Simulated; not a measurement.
# YOF: how settings move the results

The task, for YOF: see how the length of the Broyden history moves the results, then sweep the mixing preconditioner.

Method: DFT PBE, scalar-relativistic, plane waves, PAW.

1 further run of the same task is left out (it didn't finish).

## (1) The starting structure

It takes space group P4/nmm (No. 129, tetragonal). Conventional cell: a = 3.832 Å, b = 3.832 Å, c = 5.447 Å, α = 90.00°, β = 90.00°, γ = 90.00°. Around Y (site symmetry 4mm) lie 4 O at 2.24 Å and 4 F at 2.48 Å. Around O (site symmetry -4m2) lie 4 Y at 2.24 Å. Around F (site symmetry -4m2) lie 4 Y at 2.48 Å.

As a file:

```cif
data_structure
_symmetry_space_group_name_H-M 'P 1'
_symmetry_Int_Tables_number 1
_cell_length_a 3.8323
_cell_length_b 3.8323
_cell_length_c 5.4467
_cell_angle_alpha 90.000
_cell_angle_beta 90.000
_cell_angle_gamma 90.000
_cell_volume 79.99
loop_
_atom_site_label
_atom_site_type_symbol
_atom_site_fract_x
_atom_site_fract_y
_atom_site_fract_z
_atom_site_occupancy
Y1 Y 0.50000 0.00000 0.71148 1
Y2 Y 0.00000 0.50000 0.28852 1
O1 O 0.00000 0.00000 0.50000 1
O2 O 0.50000 0.50000 0.50000 1
F1 F 0.50000 0.50000 0.00000 1
F2 F 0.00000 0.00000 0.00000 1
```

The structure comes from the Materials Project (structure only); it is used as listed.

## (2) The base input

Input file input.yaml:

```yaml
crystal:
  lattice:
    - [3.83226895, 0.0, 0.0]
    - [0.0, 3.83226895, 0.0]
    - [0.0, 0.0, 5.44665878]
  atoms:
    - { symbol: "Y", position: [0.5, 0.0, 0.71147552] }
    - { symbol: "Y", position: [0.0, 0.5, 0.28852448] }
    - { symbol: O, position: [0.0, 0.0, 0.5] }
    - { symbol: O, position: [0.5, 0.5, 0.5] }
    - { symbol: F, position: [0.5, 0.5, 0.0] }
    - { symbol: F, position: [0.0, 0.0, 0.0] }
basis:
  ecutwfc: 420
kpoints:
  mp_grid: { grid: [6, 6, 4] }
hamiltonian:
  xc: pbe
scf:
  occupations: { method: gaussian, width: 0.02 }
output:
  forces: true
  stress: true
  eigenvalues: true
  populations: true
```


## (3) Length of the Broyden history: 1

Changes to input.yaml since step 2:

```diff
@@ -20,2 +20,6 @@
   occupations: { method: gaussian, width: 0.02 }
+  mixing: { ndim: 1, algorithm: broyden }
+  max_iter: 120
+  lower_state_search: "off"
+  initial_density: { chi_scale: 0, normalization: atom }
 output:
@@ -24,2 +28 @@
   eigenvalues: true
-  populations: true
```

On the command line:

```console
$ dft run input.yaml --threads 1 --pin off --max-ram 2560MiB --backend cpu --events-out ev --progress --plain --runs-dir out
```

Log, cut to the lines that bear on the results:

```text
Warning: RAYON_NUM_THREADS=1 ignored (pool sized by the plan → 1); use --threads N
[...]
Pseudopotentials: kind: paw
Pseudopotential: Y, paw, valence charge 11, recommended cutoff 420 eV (normal), Y.paw
Pseudopotential: O, paw, valence charge 6, recommended cutoff 420 eV (normal), O.paw
Pseudopotential: F, paw, valence charge 7, recommended cutoff 420 eV (normal), F.paw
Functional definition: PBE
[...]
Crystal: 6 atoms, lattice volume = 79.991 Å³
Basis set: ecut = 420 eV, 1539 PW (Γ), exchange–correlation on 54×54×80 points (8 copies of the dense FFT grid, shifted against one another)
Bands: 30, of which v1, the nominal top of the filled ones, is band 24 counted from 1 (23 counted from 0)
Symmetry: 16 space group operations
Space group: P4/nmm (ITA 129), of the structure as read, at distance tolerance 4.3e-5 Å
k-points: 30 of 144
[...]
SCF iter   1: F=—  HF=-10467.951436 eV  |F-HF|=—  |Δ(HF+E_count)|=         —  Δρ=1.56e-1  dr2=2.21e1  ethr=3.10e-3  ⟨swp⟩=5.3  Hψ=3244  notcnv=0
[...]
SCF iter  14: F=-10461.610090 eV  HF=-10461.610090 eV  |F-HF|=6.54e-8  |Δ(HF+E_count)|=   4.88e-7  Δρ=4.60e-6  dr2=2.39e-8  ethr=2.08e-10  ⟨swp⟩=6.0  Hψ=3544  notcnv=0
[...]
SCF converged after 14 iterations
Stability not checked: this state was not tested for a lower state beside it, because the mixer in use, unlike msr1, does not test its closes by its own steps (another_mixer; see scf.mixing.algorithm and scf.lower_state_search)
Free energy (F): -10461.610090 eV
[...]
E sigma→0 (E₀):  -10461.610090 eV
Fermi energy:    10.866045 eV
[...]
--- Forces (eV/Å), atoms counted from 1 ---
  atom   1  Y      0.00000000     0.00000000    -0.06977393
  atom   2  Y     -0.00000000     0.00000000     0.06977393
  atom   3  O      0.00000000     0.00000000    -0.00000000
  atom   4  O     -0.00000000     0.00000000     0.00000000
  atom   5  F      0.00000000     0.00000000     0.00000000
  atom   6  F     -0.00000000     0.00000000     0.00000000
[...]
--- Stress (GPa, compression-positive) ---
        2.942384       0.000000       0.000000
        0.000000       2.942384       0.000000
        0.000000       0.000000       3.178074
  P = ⅓ Tr σ = 3.0209 GPa (30.209 kbar)
--- Band table (eV; the first three rows and the last of 30) ---
  k-point 0: bands = ["-31.6005", "-31.5156", "-14.5607", "-13.6307", "-11.9597", "-11.6785", "-11.6785", "-11.4872", "-11.4367", "-11.4367", "-7.1169", "-6.8252", "3.3464", "3.5667", "3.5667", "3.8539", "5.3732", "5.3732", "5.9253", "5.9253", "6.8014", "7.3353", "8.0812", "8.0812", [...]
[...]
```

Wall time 3.8 s (1 thread of Intel Xeon Platinum 8488C (Sapphire Rapids), shared host); peak memory 0.4 GiB.

Result: -1743.6017 eV/atom at zero smearing, pressure 3.02 GPa, largest force 0.070 eV/Å and a gap of 5.15 eV on the mesh.

## (4) Length of the Broyden history set to 2

Changes to input.yaml since step 3:

```diff
@@ -20,3 +20,3 @@
   occupations: { method: gaussian, width: 0.02 }
-  mixing: { ndim: 1, algorithm: broyden }
+  mixing: { ndim: 2, algorithm: broyden }
   max_iter: 120
```

On the command line:

```console
$ dft run input.yaml --threads 1 --pin off --max-ram 2560MiB --backend cpu --events-out ev --progress --plain --runs-dir out
```

Log, cut to the lines that bear on the results:

```text
Warning: RAYON_NUM_THREADS=1 ignored (pool sized by the plan → 1); use --threads N
[...]
[... 5 set-up lines as earlier in the session ...]
[...]
Crystal: 6 atoms, lattice volume = 79.991 Å³
Basis set: ecut = 420 eV, 1539 PW (Γ), exchange–correlation on 54×54×80 points (8 copies of the dense FFT grid, shifted against one another)
Bands: 30, of which v1, the nominal top of the filled ones, is band 24 counted from 1 (23 counted from 0)
[... 2 set-up lines as earlier in the session ...]
k-points: 30 of 144
[...]
SCF converged after 11 iterations
Stability not checked: this state was not tested for a lower state beside it, because the mixer in use, unlike msr1, does not test its closes by its own steps (another_mixer; see scf.mixing.algorithm and scf.lower_state_search)
Free energy (F): -10461.610090 eV
[...]
E sigma→0 (E₀):  -10461.610090 eV
Fermi energy:    10.865954 eV
[...]
--- Forces (eV/Å), atoms counted from 1 ---
  atom   1  Y      0.00000000     0.00000000    -0.06980358
  atom   2  Y     -0.00000000     0.00000000     0.06980358
  atom   3  O      0.00000000     0.00000000    -0.00000000
  atom   4  O     -0.00000000     0.00000000     0.00000000
  atom   5  F      0.00000000     0.00000000     0.00000000
  atom   6  F     -0.00000000     0.00000000    -0.00000000
[...]
--- Stress (GPa, compression-positive) ---
        2.942778       0.000000       0.000000
        0.000000       2.942778       0.000000
        0.000000       0.000000       3.178518
  P = ⅓ Tr σ = 3.0214 GPa (30.214 kbar)
--- Band table (eV; the first three rows and the last of 30) ---
[... band rows left out ...]
[...]
```

It took 4.8 s on 1 thread of Intel Xeon Platinum 8488C (Sapphire Rapids), shared host; peak memory 0.39 GiB.

This run gives -1743.6017 eV/atom at zero smearing, pressure 3.02 GPa, largest force 0.070 eV/Å and a gap of 5.15 eV on the mesh.

## (5) Length of the Broyden history: 8

Changes to input.yaml since step 4:

```diff
@@ -20,3 +20,3 @@
   occupations: { method: gaussian, width: 0.02 }
-  mixing: { ndim: 2, algorithm: broyden }
+  mixing: { ndim: 8, algorithm: broyden }
   max_iter: 120
```

On the command line:

```console
$ dft run input.yaml --threads 1 --pin off --max-ram 2560MiB --backend cpu --events-out ev --progress --plain --runs-dir out
```

Log, cut to the lines that bear on the results:

```text
Warning: RAYON_NUM_THREADS=1 ignored (pool sized by the plan → 1); use --threads N
[...]
[... 5 set-up lines as earlier in the session ...]
[...]
Crystal: 6 atoms, lattice volume = 79.991 Å³
Basis set: ecut = 420 eV, 1539 PW (Γ), exchange–correlation on 54×54×80 points (8 copies of the dense FFT grid, shifted against one another)
Bands: 30, of which v1, the nominal top of the filled ones, is band 24 counted from 1 (23 counted from 0)
[... 2 set-up lines as earlier in the session ...]
k-points: 30 of 144
[...]
SCF converged after 10 iterations
Stability not checked: this state was not tested for a lower state beside it, because the mixer in use, unlike msr1, does not test its closes by its own steps (another_mixer; see scf.mixing.algorithm and scf.lower_state_search)
Free energy (F): -10461.610090 eV
[...]
E sigma→0 (E₀):  -10461.610090 eV
Fermi energy:    10.866290 eV
[...]
--- Forces (eV/Å), atoms counted from 1 ---
  atom   1  Y      0.00000000     0.00000000    -0.06990644
  atom   2  Y     -0.00000000     0.00000000     0.06990644
  atom   3  O      0.00000000     0.00000000    -0.00000000
  atom   4  O     -0.00000000     0.00000000     0.00000000
  atom   5  F      0.00000000     0.00000000     0.00000000
  atom   6  F     -0.00000000     0.00000000    -0.00000000
[...]
--- Stress (GPa, compression-positive) ---
        2.941685       0.000000       0.000000
        0.000000       2.941685       0.000000
        0.000000       0.000000       3.177661
  P = ⅓ Tr σ = 3.0203 GPa (30.203 kbar)
--- Band table (eV; the first three rows and the last of 30) ---
[... band rows left out ...]
[...]
```

Wall time 3.7 s (1 thread of Intel Xeon Platinum 8488C (Sapphire Rapids), shared host); peak memory 0.4 GiB.

Read-out: -1743.6017 eV/atom at zero smearing, pressure 3.02 GPa, largest force 0.070 eV/Å and a gap of 5.15 eV on the mesh.

## (6) Length of the Broyden history set to 16

Changes to input.yaml since step 5:

```diff
@@ -20,3 +20,3 @@
   occupations: { method: gaussian, width: 0.02 }
-  mixing: { ndim: 8, algorithm: broyden }
+  mixing: { ndim: 16, algorithm: broyden }
   max_iter: 120
```

On the command line:

```console
$ dft run input.yaml --threads 1 --pin off --max-ram 2560MiB --backend cpu --events-out ev --progress --plain --runs-dir out
```

Log, cut to the lines that bear on the results:

```text
Warning: RAYON_NUM_THREADS=1 ignored (pool sized by the plan → 1); use --threads N
[...]
[... 5 set-up lines as earlier in the session ...]
[...]
Crystal: 6 atoms, lattice volume = 79.991 Å³
Basis set: ecut = 420 eV, 1539 PW (Γ), exchange–correlation on 54×54×80 points (8 copies of the dense FFT grid, shifted against one another)
Bands: 30, of which v1, the nominal top of the filled ones, is band 24 counted from 1 (23 counted from 0)
[... 2 set-up lines as earlier in the session ...]
k-points: 30 of 144
[...]
SCF converged after 9 iterations
Stability not checked: this state was not tested for a lower state beside it, because the mixer in use, unlike msr1, does not test its closes by its own steps (another_mixer; see scf.mixing.algorithm and scf.lower_state_search)
Free energy (F): -10461.610090 eV
[...]
E sigma→0 (E₀):  -10461.610090 eV
Fermi energy:    10.866087 eV
[...]
--- Forces (eV/Å), atoms counted from 1 ---
  atom   1  Y      0.00000000     0.00000000    -0.06968818
  atom   2  Y     -0.00000000     0.00000000     0.06968818
  atom   3  O      0.00000000     0.00000000    -0.00000000
  atom   4  O     -0.00000000     0.00000000     0.00000000
  atom   5  F      0.00000000     0.00000000     0.00000000
  atom   6  F     -0.00000000     0.00000000    -0.00000000
[...]
--- Stress (GPa, compression-positive) ---
        2.942234       0.000000       0.000000
        0.000000       2.942234       0.000000
        0.000000       0.000000       3.177540
  P = ⅓ Tr σ = 3.0207 GPa (30.207 kbar)
--- Band table (eV; the first three rows and the last of 30) ---
[... band rows left out ...]
[...]
```

Run time: 3.6 s. Hardware: 1 thread of Intel Xeon Platinum 8488C (Sapphire Rapids), shared host; peak memory 0.39 GiB.

Read-out: -1743.6017 eV/atom at zero smearing, pressure 3.02 GPa, largest force 0.070 eV/Å and a gap of 5.15 eV on the mesh.

[end of part 1 of 2]
